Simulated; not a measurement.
# Cd2SeS (P3m1): further runs

Runs on Cd2SeS. Level: LDA. Tasks: single point, equation of state.

All numbers are computed with an electronic-structure code; they aren't measurements. Logs are shortened: lines on timing, memory, paths and dates and some standing lists are left out, and cuts for length are marked.

**1. The structure**

The structure is trigonal, space group P3m1 (No. 156). Conventional cell: a = 4.298 Å, b = 4.298 Å, c = 7.008 Å, α = 90.00°, β = 90.00°, γ = 120.00°. Cd (site symmetry 3m) is surrounded by 3 S at 2.60 Å and 1 Se at 2.69 Å. Cd (site symmetry 3m) has 1 S at 2.58 Å and 3 Se at 2.66 Å as nearest neighbours. Se (site symmetry 3m) has 4 Cd at 2.66 to 2.69 Å as nearest neighbours. S (site symmetry 3m) is surrounded by 4 Cd at 2.58 to 2.60 Å.

The cell comes from a database or a generator and needn't be the stable form of this composition.

**2. Single point, LDA, 26.34 Å³/atom (volume scaled by 0.94)**

File input.yaml:

```yaml
crystal:
  lattice:
    - [4.2099205985, 0.0, 0.0]
    - [-2.1049602993, 3.6458981863, 0.0]
    - [0.0, 0.0, 6.8648150425]
  atoms:
    - { symbol: Cd, position: [0.3333333333, 0.6666666667, 0.009644] }
    - { symbol: Cd, position: [0.0, 0.0, 0.490227] }
    - { symbol: Se, position: [0.3333333333, 0.6666666667, 0.625746] }
    - { symbol: S, position: [0.0, 0.0, 0.122382] }
kpoints:
  mp_grid: { grid: [7, 7, 4] }
scf:
  occupations: { method: fermi_dirac, width: 0.05 }
hamiltonian:
  xc: lda
  pseudopotentials: { kind: all_electron, lapw: { basis_error: 0.002 } }
output:
  forces: true
  stress: true
  eigenvalues: true
```

Potentials or basis: all-electron LAPW, scalar-relativistic.

On the command line:

```
dft run input.yaml --threads 2 --pin off --max-ram 6144MiB --backend cpu --events-out ev --progress --plain --runs-dir out
```

The program printed:

```text
Warning: RAYON_NUM_THREADS=2 ignored (pool sized by the plan → 2); use --threads N
LAPW: plane waves up to 8.251 Å⁻¹, error target 2.0e-3 eV per atom; small_component_spin mean_spin; S in spheres of 1.171 Å, 14 of its electrons in bands, Dirac shells []; Se in spheres of 1.248 Å, 24 of its electrons in bands, Dirac shells []; Cd in spheres of 1.355 Å, 20 of its electrons in bands, Dirac shells [] (how accurate: hamiltonian.pseudopotentials.lapw.basis_error, Limitations)
Engine: dft, x86_64-unknown-linux-gnu
Pseudopotentials: kind: all_electron
Pseudopotential: Cd, LAPW, valence charge 20, lapw/all_electron/scalar/gaussian/Cd, Koelling and Harmon's equation, gaussian nucleus
Pseudopotential: Se, LAPW, valence charge 24, lapw/all_electron/scalar/gaussian/Se, Koelling and Harmon's equation, gaussian nucleus
Pseudopotential: S, LAPW, valence charge 14, lapw/all_electron/scalar/gaussian/S, Koelling and Harmon's equation, gaussian nucleus
Functional definition: SPW92
  exchange = slater_x
  correlation = pw_c
Crystal: 4 atoms, lattice volume = 105.368 Å³
Basis set: ecut = 259.4049940231959 eV, 1003 PW (Γ), exchange–correlation at level 2
Bands: 47, of which v1, the nominal top of the filled ones, is band 39 counted from 1 (38 counted from 0)
Symmetry: 6 space group operations
Space group: P3m1 (ITA 156), of the structure as read, at distance tolerance 4.7e-5 Å
k-points: 28 of 196 (time reversal used)
Non-local potential: Cd, projectors of the file, none
Non-local potential: Se, projectors of the file, none
Non-local potential: S, projectors of the file, none
Initial density: superposition of atomic densities (chi_scale 0.1, normalization cell, long waves kept (reshape's long-wave potential 0.12 eV rms))
Initial wavefunctions: plane waves of lowest kinetic energy (no species holds an atomic orbital)
Functional: x = slater, c = lda
iter 1 solved again at ethr=2.78e-3 eV; its pass at ethr=1.00e-1 eV (dr2=2.17e0 eV) is discarded
SCF iter   1: F=—  HF=-381071.380397 eV  |F-HF|=—  |Δ(HF+E_count)|=         —  Δρ=3.19e-2  dr2=2.17e0  ethr=2.78e-3  ⟨swp⟩=2.0  Hψ=8444  notcnv=0
preconditioner: auto → Resta (q_TF=auto, 2.595 Å⁻¹)  ε∞=4.4  [insulator: Δε(μ)=1.076 eV  Ē_g=11.730 eV  σ=0.050 eV  W_gap=1.00  n_scr=34 (ndim 8)  ℏωp=21.7 eV  f_vac=0.184  D(μ)=0.00/eV (n_scr^D=0)  ε∞_Penn≈4.4]
SCF iter   2: F=—  HF=-381070.604035 eV  |F-HF|=—  |Δ(HF+E_count)|=   7.76e-1  Δρ=1.34e-2  dr2=3.54e-1  ethr=2.78e-3  ⟨swp⟩=2.4  Hψ=4018  notcnv=0
SCF iter   3: F=—  HF=-381070.518928 eV  |F-HF|=—  |Δ(HF+E_count)|=   8.51e-2  Δρ=7.35e-3  dr2=1.10e-1  ethr=4.54e-4  ⟨swp⟩=2.0  Hψ=4004  notcnv=0
iter 4 solved again at ethr=6.84e-6 eV; its pass at ethr=1.41e-4 eV (dr2=5.33e-3 eV) is discarded
SCF iter   4: F=—  HF=-381070.491306 eV  |F-HF|=—  |Δ(HF+E_count)|=   2.76e-2  Δρ=1.86e-3  dr2=5.32e-3  ethr=6.84e-6  ⟨swp⟩=2.0  Hψ=6693  notcnv=0
SCF iter   5: F=—  HF=-381070.488123 eV  |F-HF|=—  |Δ(HF+E_count)|=   3.18e-3  Δρ=5.85e-4  dr2=4.11e-4  ethr=6.82e-6  ⟨swp⟩=2.0  Hψ=3781  notcnv=0
SCF iter   6: F=—  HF=-381070.488157 eV  |F-HF|=—  |Δ(HF+E_count)|=   3.37e-5  Δρ=2.37e-4  dr2=7.42e-5  ethr=5.27e-7  ⟨swp⟩=2.0  Hψ=3782  notcnv=0
SCF iter   7: F=—  HF=-381070.488205 eV  |F-HF|=—  |Δ(HF+E_count)|=   4.82e-5  Δρ=7.15e-5  dr2=9.56e-6  ethr=9.51e-8  ⟨swp⟩=2.6  Hψ=3806  notcnv=0
SCF iter   8: F=—  HF=-381070.488213 eV  |F-HF|=—  |Δ(HF+E_count)|=   8.04e-6  Δρ=2.32e-5  dr2=1.44e-6  ethr=1.23e-8  ⟨swp⟩=3.0  Hψ=3859  notcnv=0
SCF iter   9: F=—  HF=-381070.488211 eV  |F-HF|=—  |Δ(HF+E_count)|=   2.24e-6  Δρ=1.23e-5  dr2=2.55e-7  ethr=1.85e-9  ⟨swp⟩=3.0  Hψ=3970  notcnv=0
SCF iter  10: F=-381070.488211 eV  HF=-381070.488211 eV  |F-HF|=8.26e-8  |Δ(HF+E_count)|=   1.00e-7  Δρ=5.03e-6  dr2=4.75e-8  ethr=3.27e-10  ⟨swp⟩=2.6  Hψ=3800  notcnv=0
SCF 1 converged in 10 iterations: F = -381070.488211 eV  dr2 = 4.75e-8
SCF converged after 10 iterations
Free energy (F): -381070.488211 eV
Harris-Foulkes:  -381070.488211 eV  (|F-HF|=8.26e-8)
Internal energy: -381070.488160 eV  (E = F + TS)
E sigma→0 (E₀):  -381070.488186 eV
Entropy (-TS):   -0.000051 eV (-0.013 meV/atom)
Fermi energy:    8.136832 eV
--- Per-component energies (eV) ---
  E_band       = -3832.583547
  E_kinetic    = 397027.809792
  E_xc         = -11115.650455
  E_electrostatic = -766982.647497  (all electrons and nuclei)
  E_smearing   = -0.000051  (= −TS)
  E_closure    = 0.000000  (closes the sum)
  E_atoms      = -381056.350725  (free atoms, spherical and without spin; not in F)
  Σ components = -381070.488211   (vs F -381070.488211, Δ=0.00e0)
  Basis errors (estimates in eV, not in F): energy 6.6e-4 per atom: plane waves 6.1e-4 (3.6e-4 summed), levels above the bands 7.7e-72, relativity 3.1e-9, radial functions 4.2e-5, core shells 1.0e-6; eigenvalues (radial functions only) 2.9e-6; not estimated: angular momenta, meshes, grids; target (lapw.basis_error) 2.0e-3; muffin-tin radii S 1.171 Å, Se 1.248 Å, Cd 1.355 Å
--- Forces (eV/Å), atoms counted from 1 ---
  atom   1  Cd    -0.00000000    -0.00000000     0.03289144
  atom   2  Cd     0.00000000     0.00000000    -0.04558982
  atom   3  Se    -0.00000000    -0.00000000     0.02870772
  atom   4  S      0.00000000     0.00000000    -0.01600392
  max |Σ_I F_I| component: 5.43e-6 eV/Å
--- Stress (GPa, compression-positive) ---
       -1.984024      -0.000000      -0.000000
        0.000000      -1.984024      -0.000000
       -0.000000      -0.000000      -1.936497
  P = ⅓ Tr σ = -1.9682 GPa (-19.682 kbar)
--- Band table (eV; the first three rows and the last of 28) ---
  k-point 0: bands = ["-198.1337", "-196.0028", "-141.7049", "-141.7049", "-141.6973", "-138.1770", "-138.1669", "-138.1669", "-93.5501", "-93.4680", "-54.7179", "-54.7063", "-54.7063", "-54.6321", "-54.6321", "-54.6211", "-38.9339", "-38.9298", "-38.9298", "-38.9221", "-38.9221", "-4.8247", "-4.3599", "-0.1194", "-0.1194", "-0.1059", "0.0058", "0.0058", "0.2678", "0.2678", "0.3741", "0.3741", "0.6625", "3.2292", "6.8736", "6.8736", "7.6643", "7.8368", "7.8368", "8.3827", "10.0428", "13.7354", "13.7354", "14.0451", "14.9030", "14.9030", "15.2006"]
  k-point 1: bands = ["-198.1337", "-196.0028", "-141.7049", "-141.7049", "-141.6973", "-138.1770", "-138.1669", "-138.1669", "-93.5501", "-93.4680", "-54.7179", "-54.7063", "-54.7063", "-54.6321", "-54.6321", "-54.6211", "-38.9339", "-38.9298", "-38.9298", "-38.9221", "-38.9221", "-4.7692", "-4.4135", "-0.1157", "-0.1157", "-0.0645", "-0.0043", "-0.0043", "0.2790", "0.2790", "0.3685", "0.3685", "0.4267", "3.8092", "6.5090", "6.9525", "6.9525", "7.7413", "7.7413", "9.3965", "10.1404", "13.5436", "13.8153", "13.8153", "14.5805", "14.6194", "14.6194"]
  k-point 2: bands = ["-198.1337", "-196.0028", "-141.7049", "-141.7049", "-141.6973", "-138.1770", "-138.1670", "-138.1670", "-93.5501", "-93.4680", "-54.7179", "-54.7063", "-54.7063", "-54.6321", "-54.6321", "-54.6211", "-38.9339", "-38.9298", "-38.9298", "-38.9221", "-38.9221", "-4.6855", "-4.4953", "-0.1109", "-0.1109", "-0.0153", "-0.0153", "0.0702", "0.1339", "0.2920", "0.2920", "0.3607", "0.3607", "4.9817", "5.1538", "7.0564", "7.0564", "7.6210", "7.6210", "9.9865", "10.2859", "13.3134", "13.7950", "14.0305", "14.0305", "14.2273", "14.2273"]
  k-point 27: bands = ["-198.1337", "-196.0028", "-141.7049", "-141.7049", "-141.6973", "-138.1770", "-138.1670", "-138.1670", "-93.5501", "-93.4680", "-54.7179", "-54.7066", "-54.7065", "-54.6324", "-54.6323", "-54.6211", "-38.9339", "-38.9299", "-38.9298", "-38.9221", "-38.9221", "-4.3723", "-4.2088", "0.0374", "0.0470", "0.0745", "0.1146", "0.2506", "0.2582", "0.3098", "0.3419", "0.7605", "0.7802", "3.5197", "3.6608", "5.2110", "5.5363", "6.4342", "6.6818", "11.5368", "11.6028", "13.1815", "13.4738", "13.8424", "14.3293", "15.8285", "16.0892"]
```

It took 66 s on 2 threads of Intel Xeon at 2.50GHz (Skylake/Cascade Lake), shared host; peak memory 0.49 GiB.

Results:

| Property | Result |
| --- | --- |
| Free energy | -381070.4882 eV |
| Pressure | -2.0 GPa |
| Largest force | 0.046 eV/Å |
| Band gap on the k mesh | 0.55 eV, direct |

**3. Single point, LDA, 26.90 Å³/atom (volume scaled by 0.96)**

Edit input.yaml of step 2 so:

```diff
@@ -2,5 +2,5 @@
   lattice:
-    - [4.2099205985, 0.0, 0.0]
-    - [-2.1049602993, 3.6458981863, 0.0]
-    - [0.0, 0.0, 6.8648150425]
+    - [4.2395689035, 0.0, 0.0]
+    - [-2.1197844518, 3.6715743716, 0.0]
+    - [0.0, 0.0, 6.9131604033]
   atoms:
```

Potentials or basis: all-electron LAPW, scalar-relativistic.

On the command line:

```
dft run input.yaml --threads 2 --pin off --max-ram 6144MiB --backend cpu --events-out ev --progress --plain --runs-dir out
```

Wall time 62 s (2 threads of Intel Xeon at 2.50GHz (Skylake/Cascade Lake), shared host); peak memory 0.48 GiB.

It converged, with:

```yaml
Free_energy: -381070.4530 eV
Pressure: -3.0 GPa
Largest_force: 0.036 eV/Å
Band_gap_on_the_k_mesh: 0.50 eV, direct
```

**4. Single point, LDA, 27.46 Å³/atom (volume scaled by 0.98)**

Edit input.yaml of step 3 so:

```diff
@@ -2,5 +2,5 @@
   lattice:
-    - [4.2395689035, 0.0, 0.0]
-    - [-2.1197844518, 3.6715743716, 0.0]
-    - [0.0, 0.0, 6.9131604033]
+    - [4.2688082337, 0.0, 0.0]
+    - [-2.1344041169, 3.6968963743, 0.0]
+    - [0.0, 0.0, 6.9608388782]
   atoms:
```

On the command line:

```
dft run input.yaml --threads 2 --pin off --max-ram 6144MiB --backend cpu --events-out ev --progress --plain --runs-dir out
```

Run time: 60 s. Hardware: 2 threads of Intel Xeon at 2.50GHz (Skylake/Cascade Lake), shared host; peak memory 0.48 GiB.

Results (log left out):

* Free energy: -381070.4038 eV
* Pressure: -4.0 GPa
* Largest force: 0.027 eV/Å
* Band gap on the k mesh: 0.46 eV, direct

**5. Single point, LDA, 28.02 Å³/atom**

Edit input.yaml of step 4 so:

```diff
@@ -2,5 +2,5 @@
   lattice:
-    - [4.2688082337, 0.0, 0.0]
-    - [-2.1344041169, 3.6968963743, 0.0]
-    - [0.0, 0.0, 6.9608388782]
+    - [4.2976524075, 0.0, 0.0]
+    - [-2.1488262038, 3.7218761616, 0.0]
+    - [0.0, 0.0, 7.0078730001]
   atoms:
```

On the command line:

```
dft run input.yaml --threads 2 --pin off --max-ram 6144MiB --backend cpu --events-out ev --progress --plain --runs-dir out
```

It took 53 s on 2 threads of Intel Xeon at 2.50GHz (Skylake/Cascade Lake), shared host; peak memory 0.48 GiB.

Results (log left out):

```
Free energy            : -381070.3423 eV
Pressure               : -4.8 GPa
Largest force          : 0.023 eV/Å
Band gap on the k mesh : 0.41 eV, direct
```

**6. Single point, LDA, 28.58 Å³/atom (volume scaled by 1.02)**

Edit input.yaml of step 5 so:

```diff
@@ -2,5 +2,5 @@
   lattice:
-    - [4.2976524075, 0.0, 0.0]
-    - [-2.1488262038, 3.7218761616, 0.0]
-    - [0.0, 0.0, 7.0078730001]
+    - [4.3261145112, 0.0, 0.0]
+    - [-2.1630572556, 3.7465250664, 0.0]
+    - [0.0, 0.0, 7.0542841076]
   atoms:
```

Potentials or basis: all-electron LAPW, scalar-relativistic.

On the command line:

```
dft run input.yaml --threads 2 --pin off --max-ram 6144MiB --backend cpu --events-out ev --progress --plain --runs-dir out
```

Wall time 50 s (2 threads of Intel Xeon at 2.50GHz (Skylake/Cascade Lake), shared host); peak memory 0.48 GiB.

Results (log left out):

| Property | Result |
| --- | --- |
| Free energy | -381070.2699 eV |
| Pressure | -5.5 GPa |
| Largest force | 0.034 eV/Å |
| Band gap on the k mesh | 0.37 eV, direct |

**7. Single point, LDA, 29.14 Å³/atom (volume scaled by 1.04)**

Edit input.yaml of step 6 so:

```diff
@@ -2,5 +2,5 @@
   lattice:
-    - [4.3261145112, 0.0, 0.0]
-    - [-2.1630572556, 3.7465250664, 0.0]
-    - [0.0, 0.0, 7.0542841076]
+    - [4.354206951, 0.0, 0.0]
+    - [-2.1771034756, 3.770853833, 0.0]
+    - [0.0, 0.0, 7.1000924308]
   atoms:
```

On the command line:

```
dft run input.yaml --threads 2 --pin off --max-ram 6144MiB --backend cpu --events-out ev --progress --plain --runs-dir out
```

Wall time 49 s (2 threads of Intel Xeon at 2.50GHz (Skylake/Cascade Lake), shared host); peak memory 0.48 GiB.

It converged, with:

```
Free energy            : -381070.1879 eV
Pressure               : -6.2 GPa
Largest force          : 0.047 eV/Å
Band gap on the k mesh : 0.33 eV, direct
```

**8. Single point, LDA, 29.70 Å³/atom (volume scaled by 1.06)**

Edit input.yaml of step 7 so:

```diff
@@ -2,5 +2,5 @@
   lattice:
-    - [4.354206951, 0.0, 0.0]
-    - [-2.1771034756, 3.770853833, 0.0]
-    - [0.0, 0.0, 7.1000924308]
+    - [4.381941501, 0.0, 0.0]
+    - [-2.1909707506, 3.7948726578, 0.0]
+    - [0.0, 0.0, 7.1453171688]
   atoms:
```

On the command line:

```
dft run input.yaml --threads 2 --pin off --max-ram 6144MiB --backend cpu --events-out ev --progress --plain --runs-dir out
```

It took 52 s on 2 threads of Intel Xeon at 2.50GHz (Skylake/Cascade Lake), shared host; peak memory 0.48 GiB.

The run converged. Its results:

```yaml
Free_energy: -381070.0975 eV
Pressure: -6.7 GPa
Largest_force: 0.058 eV/Å
Band_gap_on_the_k_mesh: 0.29 eV, direct
```

**9. Equation of state, LDA**

Potentials or basis: all-electron LAPW, scalar-relativistic.

This step only gathers the single runs of the series.

Results:

* Equilibrium volume: 25.46 Å³/atom (rough: see the caveat)
* Bulk modulus at fixed shape and positions: 63 GPa (rough)

Energy against volume, from the lowest point:
```tsv
volume (Å³/atom)	energy (meV/atom)
26.342	0.00
26.902	8.80
27.463	21.10
28.023	36.47
28.584	54.58
29.144	75.07
29.705	97.67
```

Caveat: the minimum lies near or beyond the end of the volumes run; the cell was scaled at fixed shape and fractional positions, which overstates the stiffness of a crystal with free parameters, most of all of layers and chains.
